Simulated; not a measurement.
A run of the program:

Contents of input.yaml:

```yaml
crystal:
  lattice:
    - [-1.555901, 2.675003, 2.893313]
    - [1.555901, -2.675003, 2.893313]
    - [1.555901, 2.675003, -2.893313]
  atoms:
    - { symbol: Sb, position: [0.505447, 0.506954, 0.001434] }
    - { symbol: Ga, position: [0.011388, 0.021702, 0.018711] }
hamiltonian:
  xc: pbe
  pseudopotentials: { kind: paw }
kpoints:
  mp_grid: { grid: [10, 10, 10] }
scf:
  occupations: { method: fermi_dirac, width: 0.05 }
output:
  forces: true
  stress: true
  eigenvalues: true
```

Potentials or basis: built-in PAW.

The run is started by

```bash
$ dft run input.yaml --threads 2 --pin off --max-ram 5120MiB --backend cpu --events-out ev --progress --plain --runs-dir out
```

Hardware: 2 threads of Arm Neoverse V1 (shared host).

Estimate the wall time of this run.

Run time: 23 s on 2 threads of Arm Neoverse V1 (shared host), peak memory 0.7 GiB. Counts: scf iterations 7, plane waves 933, k points 504, bands 18.
